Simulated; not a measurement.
One run on BeCo (Pm-3m): spiral at q = 0

The calculation used an electronic-structure code, DFT, PBE, all-electron LAPW, scalar-relativistic.

Command: `dft run input.yaml --threads 2 --pin off --max-ram 4096MiB --backend cpu --events-out ev --progress --plain --runs-dir out`

```yaml
crystal:
  lattice:
    - [2.606, 0.0, 0.0]
    - [0.0, 2.606, 0.0]
    - [0.0, 0.0, 2.606]
  atoms:
    - { symbol: Be, position: [0.0, 0.0, 0.0] }
    - { symbol: Co, position: [0.5, 0.5, 0.5], spin: 0.4, spin_axis: [1.0, 0.0, 0.0] }
magnetization:
  noncollinear: true
  spin_spiral: { q: [0.0, 0.0, 0.0] }
kpoints:
  mp_grid: { grid: [11, 11, 11] }
scf:
  occupations: { method: fermi_dirac, width: 0.05 }
  lower_state_search: "off"
hamiltonian:
  xc: pbe
  pseudopotentials: { kind: all_electron, lapw: { basis_error: 0.0005 } }
output:
  eigenvalues: false
```

Output:

```
settings of this run that can trade accuracy for cost: output.eigenvalues: false. Do not mix this run's numbers with those of runs without the same settings; the input reference describes each key
LAPW: plane waves up to 8.849 Å⁻¹, error target 5.0e-4 eV per atom; small_component_spin mean_spin; Be in spheres of 0.954 Å, 4 of its electrons in bands, Dirac shells []; Co in spheres of 1.303 Å, 17 of its electrons in bands, Dirac shells [] (how accurate: hamiltonian.pseudopotentials.lapw.basis_error, Limitations)
Engine: dft
Pseudopotentials: kind: all_electron
Pseudopotential: Be, LAPW, valence charge 4, lapw/all_electron/scalar/gaussian/Be, Koelling and Harmon's equation, gaussian nucleus
Pseudopotential: Co, LAPW, valence charge 17, lapw/all_electron/scalar/gaussian/Co, Koelling and Harmon's equation, gaussian nucleus
Functional definition: PBE
  parameter kappa = 0.804
  parameter beta = 0.06672455060314922
  exchange = pbe_x(kappa = kappa, mu = beta*pi^2/3)
  correlation = pbe_c(beta = beta)
Crystal: 2 atoms, lattice volume = 17.698 Å³
Basis set: ecut = 298.37173172676853 eV, 203 PW (Γ), exchange–correlation at level 2
Bands: 30, of which v1, the nominal top of the filled ones, is band 21 counted from 1 (20 counted from 0)
Symmetry: 48 space group operations
k-points: 56 of 1331
Spin spiral: q = (0, 0, 0) of the reciprocal vectors; moments are told in the frame that turns with it, a site's in that at the site
Non-local potential: Be, projectors of the file, none
Non-local potential: Co, projectors of the file, none
Initial density: superposition of atomic densities (chi_scale 0.1, normalization cell)
Starting moments: Σ|m| = 0.4 μB on 1 of 2 sites
Initial wavefunctions: plane waves of lowest kinetic energy (no species holds an atomic orbital)
Functional: x = pbe(κ = 0.804, μ = 0.2195149727645171), c = pbe(β = 0.06672455060314922)
iter 1 solved again at ethr=3.01e-5 eV; its pass at ethr=1.00e-1 eV (dr2=6.31e-3 eV) is discarded
SCF iter   1: F=—  HF=-38320.131143 eV  |F-HF|=—  |Δ(HF+E_count)|=         —  Δρ=7.15e-3  dr2=6.53e-3  dr2_m=3.11e-4  ethr=3.01e-5  |M|=3.75e-1 ∫|m|=4.17e-1 μB  β_m=1.00  ⟨swp⟩=3.5  Hψ=13761  notcnv=0
preconditioner: auto → none  [metal: Δε(μ)=0.013 eV  Ē_g=9.821 eV  σ=0.050 eV  W_gap=0.06  n_scr=6 (ndim 8)  ℏωp=29.3 eV  f_vac=0.000  D(μ)=2.16/eV (n_scr^D=26)]
SCF iter   2: F=—  HF=-38320.129398 eV  |F-HF|=—  |Δ(HF+E_count)|=   1.75e-3  Δρ=1.28e-2  dr2=3.61e-2  dr2_m=2.47e-5  ethr=3.01e-5  |M|=3.83e-1 ∫|m|=4.29e-1 μB  β_m=1.00  ⟨swp⟩=3.0  Hψ=5385  notcnv=0
iter 3 solved again at ethr=1.41e-6 eV; its pass at ethr=3.01e-5 eV (dr2=2.96e-4 eV) is discarded
SCF iter   3: F=—  HF=-38320.094381 eV  |F-HF|=—  |Δ(HF+E_count)|=   3.50e-2  Δρ=2.06e-3  dr2=2.97e-4  dr2_m=5.51e-5  ethr=1.41e-6  |M|=3.90e-1 ∫|m|=4.51e-1 μB  β_m=1.00  ⟨swp⟩=2.0  Hψ=8172  notcnv=0
SCF iter   4: F=—  HF=-38320.091260 eV  |F-HF|=—  |Δ(HF+E_count)|=   3.12e-3  Δρ=7.12e-4  dr2=1.19e-5  dr2_m=2.06e-5  ethr=1.41e-6  |M|=3.97e-1 ∫|m|=4.63e-1 μB  β_m=1.00  ⟨swp⟩=2.2  Hψ=4382  notcnv=0
SCF iter   5: F=—  HF=-38320.091416 eV  |F-HF|=—  |Δ(HF+E_count)|=         —  Δρ=3.91e-4  dr2=2.23e-5  dr2_m=6.19e-6  ethr=5.64e-8  |M|=4.00e-1 ∫|m|=4.70e-1 μB  β_m=1.00  ⟨swp⟩=3.0  Hψ=4622  notcnv=0
the basis was enlarged: its passes take 10.9 MiB over the memory plan, 2 of 2 planned eigensolver slots
SCF iter   6: F=—  HF=-38320.091415 eV  |F-HF|=—  |Δ(HF+E_count)|=   1.07e-6  Δρ=1.93e-4  dr2=4.63e-7  dr2_m=1.52e-6  ethr=5.64e-8  |M|=4.01e-1 ∫|m|=4.74e-1 μB  β_m=0.30  ⟨swp⟩=2.9  Hψ=4497  notcnv=0
Mixer restart at iter 6: flushing history
spin-set hold released at iteration 6 (site moments contracting): the magnetisation degrees of freedom join the quasi-Newton model from the next iteration; the mixer history was flushed
SCF iter   7: F=—  HF=-38320.091418 eV  |F-HF|=—  |Δ(HF+E_count)|=   2.53e-6  Δρ=1.64e-4  dr2=3.37e-7  dr2_m=1.10e-6  ethr=2.20e-9  |M|=4.02e-1 ∫|m|=4.74e-1 μB  β_m=0.41  ⟨swp⟩=2.0  Hψ=4363  notcnv=0
SCF iter   8: F=—  HF=-38320.091428 eV  |F-HF|=—  |Δ(HF+E_count)|=   1.03e-5  Δρ=1.37e-4  dr2=3.77e-6  dr2_m=2.77e-7  ethr=1.60e-9  |M|=4.03e-1 ∫|m|=4.76e-1 μB  β_m=0.39  ⟨swp⟩=3.0  Hψ=4751  notcnv=0
SCF iter   9: F=—  HF=-38320.091422 eV  |F-HF|=—  |Δ(HF+E_count)|=   5.72e-6  Δρ=3.41e-5  dr2=1.12e-7  dr2_m=1.03e-9  ethr=1.60e-9  |M|=4.03e-1 ∫|m|=4.77e-1 μB  β_m=0.70  ⟨swp⟩=3.0  Hψ=4823  notcnv=0
iter 10 did not close the SCF: its close was put off for a magnetic moment that had not settled (scf_convergence_deferred on its scf_iter line)
SCF iter  10: F=-38320.091423 eV  HF=-38320.091423 eV  |F-HF|=7.30e-8  |Δ(HF+E_count)|=   5.12e-7  Δρ=1.24e-5  dr2=1.66e-8  dr2_m=4.18e-10  ethr=5.32e-10  |M|=4.03e-1 ∫|m|=4.77e-1 μB  β_m=0.85  ⟨swp⟩=2.0  Hψ=4363  notcnv=0
SCF iter  11: F=-38320.091423 eV  HF=-38320.091423 eV  |F-HF|=8.00e-10  |Δ(HF+E_count)|=   8.35e-8  Δρ=3.61e-7  dr2=1.64e-11  dr2_m=4.37e-12  ethr=7.90e-11  |M|=4.03e-1 ∫|m|=4.77e-1 μB  ⟨swp⟩=2.0  Hψ=4363  notcnv=0
SCF 1 converged in 11 iterations: F = -38320.091423 eV  dr2 = 1.64e-11
SCF converged after 11 iterations
Magnetization: |M| = 0.4032 μB,  M = (+0.4032, -0.0000, +0.0000) μB
Absolute magnetization: 0.4775 μB (∫|m|)
  site 0: m = (-0.0188, +0.0000, +0.0000) μB, |m| = 0.0188 μB  (R = 0.95 Å)
  site 1: m = (+0.4384, -0.0000, +0.0000) μB, |m| = 0.4384 μB  (R = 1.30 Å)
Free energy (F): -38320.091423 eV
Harris-Foulkes:  -38320.091423 eV  (|F-HF|=8.00e-10)
Internal energy: -38320.074325 eV  (E = F + TS)
E sigma→0 (E₀):  -38320.082874 eV
Entropy (-TS):   -0.017097 eV (-8.549 meV/atom)
Fermi energy:    14.895357 eV
--- Per-component energies (eV) ---
  E_band       = -446.438895
  E_kinetic    = 38880.519795
  E_xc         = -1704.560589
  E_electrostatic = -75496.033531  (all electrons and nuclei)
  E_smearing   = -0.017097  (= −TS)
  E_closure    = 0.000000  (closes the sum)
  E_atoms      = -38307.469977  (free atoms, spherical and without spin; not in F)
  Σ components = -38320.091423   (vs F -38320.091423, Δ=0.00e0)
  Basis errors (estimates in eV, not in F): energy 9.3e-5 per atom: plane waves 7.0e-5 (5.1e-5 summed), levels above the bands 4.4e-73, relativity 2.3e-9, radial functions 2.3e-5, core shells 1.4e-10; eigenvalues (radial functions only) 2.3e-6; not estimated: angular momenta, meshes, grids; target (lapw.basis_error) 5.0e-4; muffin-tin radii Be 0.954 Å, Co 1.303 Å
settings of this run that can trade accuracy for cost: output.eigenvalues: false. Do not mix this run's numbers with those of runs without the same settings; the input reference describes each key
```

Site moments (μB): Be1 -0.02, Co2 0.44. Cell moment 0.40 μB in the turning frame.

The runs typed with the search for lower states off end where their start leads. These are results for the start and cell typed. The real compound can order otherwise, in a larger cell, or not at all, since semilocal functionals at zero temperature often overstate magnetism.

It took 36 s on 2 threads of Intel(R) Xeon(R) 6975P-C (Granite Rapids) (shared host), peak memory 0.58 GiB.
